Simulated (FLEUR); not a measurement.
# TiAu (P-6m2) in FLEUR: notebook

One crystal, TiAu, is run at these levels: LDA; tasks: band structure, equation of state.

All numbers are computed with FLEUR MaX-R8.1 (later development tree); they aren't measurements. Logs are shortened: lines on timing, memory, paths and dates and some standing lists are left out, and cuts for length are marked.

### Step 1. The structure

Symmetry: P-6m2, No. 187, hexagonal system. Conventional cell: a = 2.986 Å, b = 2.986 Å, c = 4.554 Å, α = 90.00°, β = 90.00°, γ = 120.00°. Au (site symmetry -6m2) is surrounded by 6 Ti at 2.86 Å and 6 Au at 2.99 Å. Around Ti (site symmetry -6m2) lie 6 Au at 2.86 Å and 6 Ti at 2.99 Å.

Measurements of this composition are mostly on another form, of space group No. 51.

### Step 2. Band structure, LDA

File inp.xml:

```xml
<?xml version="1.0" encoding="UTF-8" standalone="no"?>
<fleurInput fleurInputVersion="0.39">
   <comment>
      TiAu                                                                                                
   </comment>
   <calculationSetup>
      <cutoffs Kmax="4.1" Gmax="12.7" GmaxXC="12.7" numbands="0"/>
      <scfLoop itmax="60" minDistance="0.00001" maxIterBroyd="15" imix="Anderson" alpha="0.05" precondParam="0.0" spinf="2.0" sdNocoIR="T"/>
      <coreElectrons ctail="T" frcor="F" kcrel="0" coretail_lmax="0"/>
      <xcFunctional name="vwn" relativisticCorrections="F"/>
      <magnetism jspins="1"/>
      <soc l_soc="F" theta="0.0" phi="0.0" spav="F"/>
      <expertModes spex="0" secvar="F"/>
      <geometryOptimization l_f="F" forcealpha="1.0" forcemix="BFGS" epsdisp="0.00001" epsforce="0.00001"/>
      <ldaU l_linMix="F" mixParam="0.05" spinf="1.0"/>
   </calculationSetup>
   <cell>
      <bzIntegration valenceElectrons="31.0" mode="hist" fermiSmearingEnergy="0.00183747">
         <kPointListSelection listName="default-1"/>
         <!-- k-points included here -->
         <xi:include xmlns:xi="http://www.w3.org/2001/XInclude" href="kpts.xml"> </xi:include>
      </bzIntegration>
      <!-- symmetry operations included here -->
      <xi:include xmlns:xi="http://www.w3.org/2001/XInclude" href="sym.xml"> </xi:include>
      <bulkLattice scale="1.0">
         <bravaisMatrix>
[... 30 lines left out ...]
         </electronConfig>
         <energyParameters s="4" p="4" d="3" f="4"/>
         <lo type="SCLO" l="0" n="3" eDeriv="0"/>
         <lo type="SCLO" l="1" n="3" eDeriv="0"/>
         <lo type="SCLO" l="1" n="3" eDeriv="1"/>
         <lo type="SCLO" l="2" n="3" eDeriv="2"/>
         <lo type="SCLO" l="3" n="4" eDeriv="2"/>
      </species>
   </atomSpecies>
   <atomGroups>
      <atomGroup species="Gold (Au)">
         <relPos label="                   1">1.000/3.000 -1.000/3.000 1.000/2.000</relPos>
         <force calculate="T" relaxXYZ="TTT"/>
      </atomGroup>
      <atomGroup species="Titanium (Ti)">
         <relPos label="                   2">.0000000000 .0000000000 .0000000000</relPos>
         <force calculate="T" relaxXYZ="TTT"/>
      </atomGroup>
   </atomGroups>
   <output dos="F" band="F" slice="F">
      <checks vchk="F" cdinf="F"/>
      <bandDOS minEnergy="-.5*Htr" maxEnergy="0.5*Htr" sigma="0.015" storeEVData="T"/>
      <vacuumDOS vacdos="F" integ="F" star="F" nstars="0" locx1="0.0" locy1="0.0" locx2="0.0" locy2="0.0" nstm="0" tworkf="0.0"/>
      <unfoldingBand unfoldBand="F" supercellX="1" supercellY="1" supercellZ="1"/>
      <plotting iplot="0" polar="F">
         <plot TwoD="T" vec1="  1.0  0.0  0.0" vec2="  0.0  1.0  0.0" vec3="  0.0  0.0  1.0" zero="  0.0  0.0  0.0" file="plot"/>
      </plotting>
      <chargeDensitySlicing numkpt="0" minEigenval="0.0" maxEigenval="0.0" nnne="0" pallst="F"/>
      <specialOutput eonly="F"/>
      <moessbauerParams electricFieldGradient="T" isomerShift="T" coreHyperfine="T" valenceHyperfine="T"/>
      <magneticCircularDichroism mcd="F" energyLo="-10.0" energyUp="0.0"/>
   </output>
  <!-- We include the file relax.xml here to enable relaxations (see documentation) -->
  <xi:include xmlns:xi="http://www.w3.org/2001/XInclude" href="relax.xml"> <xi:fallback/> </xi:include>
</fleurInput>
```

File crystal.txt:

```
TiAu
&input cartesian=F /
2.9864759274  0.0000000000  0.0000000000
-1.4932379637  2.5863640209  0.0000000000
0.0000000000  0.0000000000  4.5540180000
1.8897261246
1.0 1.0 1.0

2
79 0.3333333333  0.6666666667  0.5000000000
22 0.0000000000  0.0000000000  0.0000000000

&kpt div1=10 div2=10 div3=6 gamma=T /
```

File inp.xml (bands):

```
<?xml version="1.0" encoding="UTF-8" standalone="no"?>
<fleurInput fleurInputVersion="0.39">
   <comment>
      TiAu                                                                                                
   </comment>
   <calculationSetup>
      <cutoffs Kmax="4.1" Gmax="12.7" GmaxXC="12.7" numbands="0"/>
      <scfLoop itmax="60" minDistance="0.00001" maxIterBroyd="15" imix="Anderson" alpha="0.05" precondParam="0.0" spinf="2.0" sdNocoIR="T"/>
      <coreElectrons ctail="T" frcor="F" kcrel="0" coretail_lmax="0"/>
      <xcFunctional name="vwn" relativisticCorrections="F"/>
      <magnetism jspins="1"/>
      <soc l_soc="F" theta="0.0" phi="0.0" spav="F"/>
      <expertModes spex="0" secvar="F"/>
      <geometryOptimization l_f="F" forcealpha="1.0" forcemix="BFGS" epsdisp="0.00001" epsforce="0.00001"/>
      <ldaU l_linMix="F" mixParam="0.05" spinf="1.0"/>
   </calculationSetup>
   <cell>
      <bzIntegration valenceElectrons="31.0" mode="hist" fermiSmearingEnergy="0.00183747">
         <kPointListSelection listName="path-1"/>
         <!-- k-points included here -->
         <xi:include xmlns:xi="http://www.w3.org/2001/XInclude" href="kpts.xml"> </xi:include>
      </bzIntegration>
      <!-- symmetry operations included here -->
      <xi:include xmlns:xi="http://www.w3.org/2001/XInclude" href="sym.xml"> </xi:include>
      <bulkLattice scale="1.0">
         <bravaisMatrix>
[... 31 lines left out ...]
         <energyParameters s="4" p="4" d="3" f="4"/>
         <lo type="SCLO" l="0" n="3" eDeriv="0"/>
         <lo type="SCLO" l="1" n="3" eDeriv="0"/>
         <lo type="SCLO" l="1" n="3" eDeriv="1"/>
         <lo type="SCLO" l="2" n="3" eDeriv="2"/>
         <lo type="SCLO" l="3" n="4" eDeriv="2"/>
      </species>
   </atomSpecies>
   <atomGroups>
      <atomGroup species="Gold (Au)">
         <relPos label="                   1">1.000/3.000 -1.000/3.000 1.000/2.000</relPos>
         <force calculate="T" relaxXYZ="TTT"/>
      </atomGroup>
      <atomGroup species="Titanium (Ti)">
         <relPos label="                   2">.0000000000 .0000000000 .0000000000</relPos>
         <force calculate="T" relaxXYZ="TTT"/>
      </atomGroup>
   </atomGroups>
   <output dos="F" band="T" slice="F">
      <checks vchk="F" cdinf="F"/>
      <bandDOS minEnergy="-.5*Htr" maxEnergy="0.5*Htr" sigma="0.015" storeEVData="T"/>
      <vacuumDOS vacdos="F" integ="F" star="F" nstars="0" locx1="0.0" locy1="0.0" locx2="0.0" locy2="0.0" nstm="0" tworkf="0.0"/>
      <unfoldingBand unfoldBand="F" supercellX="1" supercellY="1" supercellZ="1"/>
      <plotting iplot="0" polar="F">
         <plot TwoD="T" vec1="  1.0  0.0  0.0" vec2="  0.0  1.0  0.0" vec3="  0.0  0.0  1.0" zero="  0.0  0.0  0.0" file="plot"/>
      </plotting>
      <chargeDensitySlicing numkpt="0" minEigenval="0.0" maxEigenval="0.0" nnne="0" pallst="F"/>
      <specialOutput eonly="F"/>
      <moessbauerParams electricFieldGradient="T" isomerShift="T" coreHyperfine="T" valenceHyperfine="T"/>
      <magneticCircularDichroism mcd="F" energyLo="-10.0" energyUp="0.0"/>
   </output>
  <!-- We include the file relax.xml here to enable relaxations (see documentation) -->
  <xi:include xmlns:xi="http://www.w3.org/2001/XInclude" href="relax.xml"> <xi:fallback/> </xi:include>
</fleurInput>
```

Potentials or basis: all-electron, FLAPW.

Command:

```sh
> inpgen -f crystal.txt -profile fastHighL
> # inp.xml edited to the form shown
> fleur_MPI
> fleur_MPI   # second run, on inp.xml (bands)
```

The program printed:

```text
Welcome to FLEUR        (www.flapw.de)
      MaX-Release 8.1          (www.max-centre.eu)

 ========== k-point set info ==========
 Selected k-point list: default-1
 k-point list type: mesh
 10 x 10 x 6
 Number of k points: 56

 ------------Calculation Setup---------------------------
 Number of MPI-tasks      :            1
 Number of PE/node        :            1
 Number of OMP-threads    :            1
 Most efficient MPI parallelization for:
           1           2           4           7           8          14          28          56
 Additional eigenvalue parallelization possible
 Number of basis functions:          357
 Approximate size of matrices (H+S) per k-point:         0.004 GB
 --------------------------------------------------------
 Iteration:     1   Distance:      25.37006553 me/bohr^3
 Iteration:     2   Distance:      15.50162376 me/bohr^3
 Iteration:     3   Distance:       9.74544465 me/bohr^3
 Iteration:     4   Distance:       6.68214574 me/bohr^3
 Iteration:     5   Distance:       4.78326279 me/bohr^3
 Iteration:     6   Distance:       3.88759771 me/bohr^3
 Iteration:     7   Distance:       1.96554788 me/bohr^3
 Iteration:     8   Distance:       1.81132235 me/bohr^3
 Iteration:     9   Distance:       0.19824210 me/bohr^3
 Iteration:    10   Distance:       0.14432718 me/bohr^3
 Iteration:    11   Distance:       0.02709917 me/bohr^3
 Iteration:    12   Distance:       0.02192206 me/bohr^3
 Iteration:    13   Distance:       0.00802694 me/bohr^3
 Iteration:    14   Distance:       0.00117094 me/bohr^3
 Iteration:    15   Distance:       0.00127949 me/bohr^3
 Iteration:    16   Distance:       0.00097498 me/bohr^3
 Iteration:    17   Distance:       0.00047307 me/bohr^3
 Iteration:    18   Distance:       0.00015533 me/bohr^3
 Iteration:    19   Distance:       0.00003637 me/bohr^3
 Iteration:    20   Distance:       0.00001180 me/bohr^3
 Iteration:    21   Distance:       0.00000878 me/bohr^3

 ********************************************************************
 Run finished successfully
 Stop message:
   all done
 ********************************************************************
```

Run time: 100 s. Hardware: 1 thread of Arm Neoverse V2, shared host; peak memory 0.07 GiB.

What came out:

```yaml
Free_energy: -541220.1308 eV
Band_gap_along_the_path: none (metal or under the smearing width)
Valence_electrons_inside_the_program's_atomic_spheres: Au 17.48; Ti 10.51 (radii Au 2.5, Ti 2.5 bohr)
```

Levels at the corners of the path, in eV from the Fermi level:
```
point  band 12  band 13  band 14  band 15  band 16  band 17  band 18  band 19  band 20  band 21
    Γ    -4.69    -3.73    -3.73    -0.94     0.14     0.79     0.79     2.17     2.17     6.40
    M    -4.29    -2.55    -2.20    -0.67    -0.44     0.62     2.20     3.09     4.12     7.20
    K    -4.90    -4.78    -0.24    -0.18    -0.06     1.09     1.58     2.96     4.21     4.78
    Γ    -4.69    -3.73    -3.73    -0.94     0.14     0.79     0.79     2.17     2.17     6.40
    A    -4.74    -4.66    -3.76    -3.76    -0.17     1.06     1.06     2.15     2.15    12.79
    L    -4.05    -2.55    -1.49    -1.20     0.50     0.83     1.33     2.60     3.10     4.62
    H    -4.75    -4.73    -0.62    -0.58    -0.27     0.34     2.06     4.14     5.04     5.91
    A    -4.74    -4.66    -3.76    -3.76    -0.17     1.06     1.06     2.15     2.15    12.79
    L    -4.05    -2.55    -1.49    -1.20     0.50     0.83     1.33     2.60     3.10     4.62
    M    -4.29    -2.55    -2.20    -0.67    -0.44     0.62     2.20     3.09     4.12     7.20
    K    -4.90    -4.78    -0.24    -0.18    -0.06     1.09     1.58     2.96     4.21     4.78
    H    -4.75    -4.73    -0.62    -0.58    -0.27     0.34     2.06     4.14     5.04     5.91
```

Core levels (eV from the Fermi level):
```csv
atom,levels
1 Au,"1s1/2 -80590.5, 2s1/2 -14207.8, 2p1/2 -13626.9, 2p3/2 -11792.9, 3s1/2 -3351.2, 3p1/2 -3089.8, 3p3/2 -2685.1, 4s1/2 -725.1, 3d3/2 -2250.2, 3d5/2 -2163.2, 4p1/2 -613.6, 4p3/2 -516.4, 4d3/2 -333.9, 4d5/2 -315.7, 4f5/2 -81.4, 4f7/2 -77.6"
2 Ti,"1s1/2 -4849.5, 2s1/2 -529.7, 2p1/2 -442.0, 2p3/2 -436.3"
```

Caveat: spin-orbit coupling is left out, which moves the levels of the heavy elements.

### Step 3. Equation of state, LDA, 16.53 Å³/atom (volume scaled by 0.94)

Changes to inp.xml since step 2:

```diff
@@ -24,3 +24,3 @@
       <xi:include xmlns:xi="http://www.w3.org/2001/XInclude" href="sym.xml"> </xi:include>
-      <bulkLattice scale="1.0">
+      <bulkLattice scale="0.9795861087">
          <bravaisMatrix>
@@ -34,3 +34,3 @@
       <species name="Gold (Au)" element="Au" atomicNumber="79">
-         <mtSphere radius="2.5" gridPoints="827" logIncrement="0.016"/>
+         <mtSphere radius="2.42" gridPoints="827" logIncrement="0.016"/>
          <atomicCutoffs lmax="10" lnonsphr="10"/>
@@ -49,3 +49,3 @@
       <species name="Titanium (Ti)" element="Ti" atomicNumber="22">
-         <mtSphere radius="2.5" gridPoints="827" logIncrement="0.015"/>
+         <mtSphere radius="2.42" gridPoints="827" logIncrement="0.015"/>
          <atomicCutoffs lmax="10" lnonsphr="10"/>
```

Potentials or basis: all-electron, FLAPW.

Command:

```sh
> inpgen -f crystal.txt -profile fastHighL
> # inp.xml edited to the form shown
> fleur_MPI
```

The program printed:

```text
Welcome to FLEUR        (www.flapw.de)
      MaX-Release 8.1          (www.max-centre.eu)

 ========== k-point set info ==========
 Selected k-point list: default-1
 k-point list type: mesh
 10 x 10 x 6
 Number of k points: 56

 ------------Calculation Setup---------------------------
 Number of MPI-tasks      :            1
 Number of PE/node        :            1
 Number of OMP-threads    :            1
 Most efficient MPI parallelization for:
           1           2           4           7           8          14          28          56
 Additional eigenvalue parallelization possible
 Number of basis functions:          346
 Approximate size of matrices (H+S) per k-point:         0.004 GB
 --------------------------------------------------------
 Iteration:     1   Distance:      27.43833604 me/bohr^3
 Iteration:     2   Distance:      16.76184442 me/bohr^3
 Iteration:     3   Distance:       9.60952559 me/bohr^3
 Iteration:     4   Distance:       6.78364228 me/bohr^3
 Iteration:     5   Distance:       4.65117297 me/bohr^3
 Iteration:     6   Distance:       3.97406068 me/bohr^3
 Iteration:     7   Distance:       2.60976280 me/bohr^3
 Iteration:     8   Distance:       1.82041710 me/bohr^3
 Iteration:     9   Distance:       0.42761274 me/bohr^3
 Iteration:    10   Distance:       0.16433052 me/bohr^3
 Iteration:    11   Distance:       0.04872282 me/bohr^3
 Iteration:    12   Distance:       0.03489755 me/bohr^3
 Iteration:    13   Distance:       0.00683178 me/bohr^3
 Iteration:    14   Distance:       0.00584411 me/bohr^3
 Iteration:    15   Distance:       0.00077884 me/bohr^3
 Iteration:    16   Distance:       0.00067352 me/bohr^3
 Iteration:    17   Distance:       0.00033508 me/bohr^3
 Iteration:    18   Distance:       0.00014633 me/bohr^3
 Iteration:    19   Distance:       0.00006757 me/bohr^3
 Iteration:    20   Distance:       0.00000898 me/bohr^3

 ********************************************************************
 Run finished successfully
 Stop message:
   all done
 ********************************************************************
```

It took 81 s on 1 thread of Arm Neoverse V2, shared host; peak memory 0.09 GiB.

What came out:

```yaml
Free_energy: -541220.2285 eV
Band_gap_on_the_k_mesh: none (metal or under the smearing width)
Valence_electrons_inside_the_program's_atomic_spheres: Au 17.27; Ti 10.43 (radii Au 2.42, Ti 2.42 bohr)
```

### Step 4. Equation of state, LDA, 16.88 Å³/atom (volume scaled by 0.96)

Changes to inp.xml since step 3:

```diff
@@ -24,3 +24,3 @@
       <xi:include xmlns:xi="http://www.w3.org/2001/XInclude" href="sym.xml"> </xi:include>
-      <bulkLattice scale="0.9795861087">
+      <bulkLattice scale="0.9864848297">
          <bravaisMatrix>
```

Command:

```sh
> inpgen -f crystal.txt -profile fastHighL
> # inp.xml edited to the form shown
> fleur_MPI
```

It took 84 s on 1 thread of Arm Neoverse V2, shared host; peak memory 0.09 GiB.

The run converged. Its results:

| Item | Value |
| --- | --- |
| Free energy | -541220.2058 eV |
| Band gap on the k mesh | none (metal or under the smearing width) |
| Valence electrons inside the program's atomic spheres | Au 17.24; Ti 10.40 (radii Au 2.42, Ti 2.42 bohr) |

### Step 5. Equation of state, LDA, 17.59 Å³/atom

Changes to inp.xml since step 4:

```diff
@@ -24,3 +24,3 @@
       <xi:include xmlns:xi="http://www.w3.org/2001/XInclude" href="sym.xml"> </xi:include>
-      <bulkLattice scale="0.9864848297">
+      <bulkLattice scale="1.0000000000">
          <bravaisMatrix>
```

Command:

```sh
> inpgen -f crystal.txt -profile fastHighL
> # inp.xml edited to the form shown
> fleur_MPI
```

Wall time 95 s (1 thread of Arm Neoverse V2, shared host); peak memory 0.09 GiB.

It converged, with:

| Property | Result |
| --- | --- |
| Free energy | -541220.1255 eV |
| Band gap on the k mesh | none (metal or under the smearing width) |
| Valence electrons inside the program's atomic spheres | Au 17.21; Ti 10.34 (radii Au 2.42, Ti 2.42 bohr) |

### Step 6. Equation of state, LDA, 18.29 Å³/atom (volume scaled by 1.04)

Changes to inp.xml since step 5:

```diff
@@ -24,3 +24,3 @@
       <xi:include xmlns:xi="http://www.w3.org/2001/XInclude" href="sym.xml"> </xi:include>
-      <bulkLattice scale="1.0000000000">
+      <bulkLattice scale="1.0131594038">
          <bravaisMatrix>
```

Potentials or basis: all-electron, FLAPW.

Command:

```sh
> inpgen -f crystal.txt -profile fastHighL
> # inp.xml edited to the form shown
> fleur_MPI
```

Wall time 1.8 min (1 thread of Arm Neoverse V2, shared host); peak memory 0.09 GiB.

Results (log left out):

```yaml
Free_energy: -541220.0081 eV
Band_gap_on_the_k_mesh: none (metal or under the smearing width)
Valence_electrons_inside_the_program's_atomic_spheres: Au 17.18; Ti 10.29 (radii Au 2.42, Ti 2.42 bohr)
```

### Step 7. Equation of state, LDA, 18.64 Å³/atom (volume scaled by 1.06)

Changes to inp.xml since step 6:

```diff
@@ -24,3 +24,3 @@
       <xi:include xmlns:xi="http://www.w3.org/2001/XInclude" href="sym.xml"> </xi:include>
-      <bulkLattice scale="1.0131594038">
+      <bulkLattice scale="1.0196128224">
          <bravaisMatrix>
```

Command:

```sh
> inpgen -f crystal.txt -profile fastHighL
> # inp.xml edited to the form shown
> fleur_MPI
```

It took 1.9 min on 1 thread of Arm Neoverse V2, shared host; peak memory 0.09 GiB.

Results (log left out):

- Free energy: -541219.9383 eV
- Band gap on the k mesh: none (metal or under the smearing width)
- Valence electrons inside the program's atomic spheres: Au 17.16; Ti 10.26 (radii Au 2.42, Ti 2.42 bohr)

### Step 8. Equation of state, LDA

No new run: the results of the series are fitted here.

What came out:

| Quantity | Value |
| --- | --- |
| Equilibrium volume | 16.15 Å³/atom (rough: see the caveat) |
| Bulk modulus at fixed shape and positions | 166 GPa (rough) |

Energy against volume, from the lowest point:
```csv
volume (Å³/atom),energy (meV/atom)
16.533,0.00
16.884,11.39
17.588,51.54
18.291,110.22
18.643,145.13
```

Caveat: the minimum lies near or beyond the end of the volumes run; the cell was scaled at fixed shape and fractional positions, which overstates the stiffness of a crystal with free parameters, most of all of layers and chains.
